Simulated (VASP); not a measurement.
Input of a VASP 6.6.1 run:

File POSCAR:

```
TiSi
1.0
    3.7989490000      0.0000000000      0.0000000000
    0.0000000000      1.8066970000      2.1394810000
    0.0000000000     -1.8066970000      2.1394810000
Ti Si
1 1
Direct
    0.0000000000      0.0448360000      0.0448360000
    0.5000000000      0.5566640000      0.5566640000
```

Contents of INCAR.step1:

```
SYSTEM = TiSi
PREC = Accurate
ENCUT = 520
EDIFF = 1E-7
ISMEAR = -1
SIGMA = 0.05
LREAL = .FALSE.
LASPH = .TRUE.
NELM = 80
ALGO = Normal
ISIF = 2
LWAVE = .FALSE.
LCHARG = .TRUE.
LMAXMIX = 4
NBANDS = 15
```

KPOINTS.step1

```
Automatic mesh
0
G
  7 10 10
  0 0 0
```

INCAR.step2

```
SYSTEM = TiSi
PREC = Accurate
ENCUT = 520
EDIFF = 1E-7
ISMEAR = 0
SIGMA = 0.05
LREAL = .FALSE.
LASPH = .TRUE.
NELM = 80
ALGO = Normal
ISIF = 2
LWAVE = .FALSE.
LCHARG = .FALSE.
LMAXMIX = 4
NBANDS = 15
ICHARG = 11
```

The input KPOINTS.step2:

```
path GXSRAZGYX1A1TY,ZT
20
line-mode
reciprocal
 0.0000000000  0.0000000000  0.0000000000  G
 0.0000000000  0.4282763720 -0.4282763720  X

 0.0000000000  0.4282763720 -0.4282763720  X
 0.0000000000  0.0000000000 -0.5000000000  S

 0.0000000000  0.0000000000 -0.5000000000  S
-0.5000000000  0.0000000000 -0.5000000000  R

-0.5000000000  0.0000000000 -0.5000000000  R
-0.5000000000  0.4282763720 -0.4282763720  A

-0.5000000000  0.4282763720 -0.4282763720  A
-0.5000000000  0.0000000000  0.0000000000  Z

-0.5000000000  0.0000000000  0.0000000000  Z
 0.0000000000  0.0000000000  0.0000000000  G

 0.0000000000  0.0000000000  0.0000000000  G
 0.0000000000 -0.5000000000 -0.5000000000  Y

 0.0000000000 -0.5000000000 -0.5000000000  Y
 0.0000000000 -0.4282763720 -0.5717236280  X1

 0.0000000000 -0.4282763720 -0.5717236280  X1
-0.5000000000 -0.4282763720 -0.5717236280  A1

-0.5000000000 -0.4282763720 -0.5717236280  A1
-0.5000000000 -0.5000000000 -0.5000000000  T

-0.5000000000 -0.5000000000 -0.5000000000  T
 0.0000000000 -0.5000000000 -0.5000000000  Y

-0.5000000000  0.0000000000  0.0000000000  Z
-0.5000000000 -0.5000000000 -0.5000000000  T
```

Potentials or basis: VASP PAW LDA potentials, release 64 (Ti_sv, Si).

Run with:

```sh
$ cat potpaw_LDA.64/Ti_sv/POTCAR potpaw_LDA.64/Si/POTCAR > POTCAR
$ cp INCAR.step1 INCAR
$ cp KPOINTS.step1 KPOINTS
$ mpirun -np 1 vasp_std > vasp.out
$ cp INCAR.step2 INCAR
$ cp KPOINTS.step2 KPOINTS
$ mpirun -np 1 vasp_std > vasp.out
```

Q: Predict the band gap along the path.

A: None (metal or under the smearing width).

Levels at the corners of the path, in eV from the Fermi level:
| point | band 6 | band 7 | band 8 | band 9 | band 10 | band 11 |
| --- | --- | --- | --- | --- | --- | --- |
| Γ | -2.31 | -1.49 | -1.02 | 1.64 | 2.34 | 2.80 |
| X | -3.54 | -2.77 | -0.74 | -0.64 | -0.02 | 3.43 |
| X | -3.54 | -2.77 | -0.74 | -0.64 | -0.02 | 3.43 |
| S | -6.16 | -2.75 | -0.83 | 1.70 | 2.29 | 4.26 |
| S | -6.16 | -2.75 | -0.83 | 1.70 | 2.29 | 4.26 |
| R | -4.60 | -2.46 | -1.65 | 1.43 | 1.79 | 1.85 |
| R | -4.60 | -2.46 | -1.65 | 1.43 | 1.79 | 1.85 |
| A | -4.55 | -3.56 | -1.87 | 1.96 | 2.08 | 2.68 |
| A | -4.55 | -3.56 | -1.87 | 1.96 | 2.08 | 2.68 |
| Z | -6.32 | -0.72 | 0.58 | 0.62 | 1.72 | 2.88 |
| Z | -6.32 | -0.72 | 0.58 | 0.62 | 1.72 | 2.88 |
| Γ | -2.31 | -1.49 | -1.02 | 1.64 | 2.34 | 2.80 |
| Γ | -2.31 | -1.49 | -1.02 | 1.64 | 2.34 | 2.80 |
| Y | -3.69 | -1.26 | -1.22 | -0.82 | -0.22 | 2.90 |
| Y | -3.69 | -1.26 | -1.22 | -0.82 | -0.22 | 2.90 |
| X1 | -3.54 | -2.77 | -0.74 | -0.64 | -0.02 | 3.43 |
| X1 | -3.54 | -2.77 | -0.74 | -0.64 | -0.02 | 3.43 |
| A1 | -4.55 | -3.56 | -1.87 | 1.96 | 2.08 | 2.68 |
| A1 | -4.55 | -3.56 | -1.87 | 1.96 | 2.08 | 2.68 |
| T | -3.72 | -3.19 | -3.16 | 2.13 | 2.60 | 2.90 |
| T | -3.72 | -3.19 | -3.16 | 2.13 | 2.60 | 2.90 |
| Y | -3.69 | -1.26 | -1.22 | -0.82 | -0.22 | 2.90 |
| Z | -6.32 | -0.72 | 0.58 | 0.62 | 1.72 | 2.88 |
| T | -3.72 | -3.19 | -3.16 | 2.13 | 2.60 | 2.90 |

Caveat: the log is that of the step along the path at fixed density, whose energy, stress, charges and moments have no meaning.

Timing: the LDA band structure behind this (2 atoms in its input) took 65 s of wall time on one MPI rank of Intel Xeon Platinum 8375C (Ice Lake). The host was shared, so the time is rough.
